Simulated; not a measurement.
The system is SnS2 (Berndtite-2T).

```
Sn S
1.0
     3.63900    0.00000    0.00000
    -1.81950    3.15147    0.00000
     0.00000    0.00000    5.86800
Sn S
1 2
Direct
  0.00000 0.00000 0.00000
  0.66667 0.33333 0.75000
  0.33333 0.66667 0.25000
```

Program: an electronic-structure code. Alike in all runs: potentials or basis built-in PAW; no spin polarisation; cell as given; cutoff (eV) 420.

Question: Order these runs on this cell by their pressure, lowest first.
A. level PBE0; k mesh 4 × 4 × 3; smearing fermi-dirac 0.05 eV; points for each segment of the path 4; mesh quality coarse
B. level LDA; k mesh 8 × 8 × 5; smearing fermi-dirac 0.05 eV; points for each segment of the path 14; mesh quality not flagged
C. level PBE; k mesh 8 × 8 × 5; smearing gaussian 0.014 eV; mesh quality not flagged
D. level BLYP; k mesh 8 × 8 × 5; smearing fermi-dirac 0.05 eV; points for each segment of the path 14; mesh quality not flagged

Answer: B (-0.7 GPa), A (1.1 GPa), C (4.3 GPa), D (8.7 GPa).

Caveats: some runs use coarse meshes; the PAW data sets come from PBE, with cores solved anew for the run's functional, which leaves a small shift of forces and pressure (some runs); this functional lacks dispersion, which binds the layers, so the pressure and a relaxed spacing across them are unreliable (some runs); the thresholds are loose for stress (some runs).

Wall-clock times with 3 atoms in the input: PBE single point, 4.5 s; BLYP band structure, 7.9 s; LDA band structure, 8.6 s; PBE0 band structure, 5.4 min. They ran on 2 threads of Intel Xeon at 2.5 GHz (Skylake/Cascade Lake). This isn't a like-for-like benchmark. The hosts were shared, so the times are rough. The program was a development build.
